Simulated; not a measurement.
Input and command of a calculation (plane waves; scalar-relativistic PAW potentials unless the input names others):

```yaml
crystal:
  lattice:
    - [3.9890780701, 0.0, 0.0]
    - [-1.994539035, 3.4546429464, 0.0]
    - [0.0, 0.0, 6.5763360171]
  atoms:
    - { symbol: Ga, position: [0.3333333333, 0.6666666667, 0.9999931747] }
    - { symbol: Ga, position: [0.6666666667, 0.3333333333, 0.4999931747] }
    - { symbol: As, position: [0.3333333333, 0.6666666667, 0.2827706113] }
    - { symbol: As, position: [0.6666666667, 0.3333333333, 0.8740068253] }
basis:
  ecutwfc: 420
kpoints:
  mp_grid: { grid: [12, 12, 6] }
hamiltonian:
  xc: pbesol
scf:
  occupations: { method: gaussian, width: 0.05 }
  n_extra_bands: 32
output:
  forces: true
  eigenvalues: true
  stress: true
accuracy: low
```

```bash
dft run input.yaml --threads 2 --pin off --max-ram 5120MiB --backend cpu --events-out ev --progress --plain --runs-dir out
```

Abridged log:
```
Basis set: ecut = 420 eV, 1761 PW (Γ), exchange–correlation on 54×54×90 points (8 copies of the dense FFT grid, shifted against one another)
Bands: 60, of which v1, the nominal top of the filled ones, is band 28 counted from 1 (27 counted from 0)
Symmetry: 6 space group operations
k-points: 100 of 864 (time reversal used)
SCF iter   1: F=—  HF=-17110.096461 eV  |F-HF|=—  |Δ(HF+E_count)|=         —  Δρ=2.46e-3  dr2=7.95e-3  ethr=1.77e-3  ⟨swp⟩=5.9  Hψ=28655  notcnv=0  defer=1644
SCF iter   2: F=—  HF=-17110.096399 eV  |F-HF|=—  |Δ(HF+E_count)|=   6.18e-5  Δρ=2.15e-3  dr2=3.04e-3  ethr=1.42e-5  ⟨swp⟩=2.0  Hψ=10288  notcnv=0  defer=2612
SCF iter   3: F=—  HF=-17110.094156 eV  |F-HF|=—  |Δ(HF+E_count)|=   2.24e-3  Δρ=6.13e-4  dr2=3.40e-4  ethr=5.42e-6  ⟨swp⟩=2.0  Hψ=6752  notcnv=0  defer=2612
SCF iter   4: F=—  HF=-17110.093948 eV  |F-HF|=—  |Δ(HF+E_count)|=   2.08e-4  Δρ=1.60e-4  dr2=4.74e-5  ethr=6.07e-7  ⟨swp⟩=2.0  Hψ=5187  notcnv=0  defer=2612
SCF iter   5: F=—  HF=-17110.093931 eV  |F-HF|=—  |Δ(HF+E_count)|=   1.72e-5  Δρ=4.93e-5  dr2=5.46e-6  ethr=8.47e-8  ⟨swp⟩=2.0  Hψ=6184  notcnv=0  defer=2612
SCF iter   6: F=—  HF=-17110.093932 eV  |F-HF|=—  |Δ(HF+E_count)|=   3.08e-7  Δρ=1.64e-5  dr2=4.81e-7  ethr=9.76e-9  ⟨swp⟩=2.0  Hψ=6189  notcnv=0  defer=2612
SCF iter   7: F=-17110.093932 eV  HF=-17110.093932 eV  |F-HF|=7.78e-9  |Δ(HF+E_count)|=   4.22e-8  Δρ=5.53e-6  dr2=4.14e-8  ethr=1.79e-10  ⟨swp⟩=13.9  Hψ=38618  notcnv=0
SCF 1 converged in 7 iterations: F = -17110.093932 eV  dr2 = 4.14e-8
SCF converged after 7 iterations
Free energy (F): -17110.093932 eV
Harris-Foulkes:  -17110.093932 eV  (|F-HF|=7.78e-9)
Internal energy: -17110.092147 eV  (E = F + TS)
E sigma→0 (E₀):  -17110.093039 eV
Entropy (-TS):   -0.001784 eV (-0.446 meV/atom)
Fermi energy:    8.452513 eV
--- Forces (eV/Å), atoms counted from 1 ---
  atom   1  Ga     0.00000000     0.00000000   -13.07562215
  atom   2  Ga     0.00000000     0.00000000    -1.93916559
  atom   3  As     0.00000000     0.00000000    16.27600819
  atom   4  As     0.00000000     0.00000000    -1.26126048
--- Stress (GPa, compression-positive) ---
       -1.696445       0.000000       0.000000
        0.000000      -1.696445       0.000000
        0.000000       0.000000      39.397256
  P = ⅓ Tr σ = 12.0015 GPa (120.015 kbar)
```

Apart from outputs, the input differs from a reference run on usual settings in accuracy: not typed → "low"; scf.n_extra_bands: not typed → 32. The reference, at the same geometry (not necessarily relaxed), gave pressure 12.00 GPa, largest force 16.276 eV/Å, no gap on the mesh. This run converged in 7 SCF iterations (reference: 7) with an energy at zero smearing within 0.01 meV/atom of the reference's, pressure 12.00 GPa, largest force 16.276 eV/Å, no gap on the mesh. Its accuracy level is looser than usual, yet energy, pressure and forces hardly moved.

It took 18 s on 2 threads of Intel(R) Xeon(R) Processor @ 2.70GHz, on a shared host, peak memory 0.69 GiB.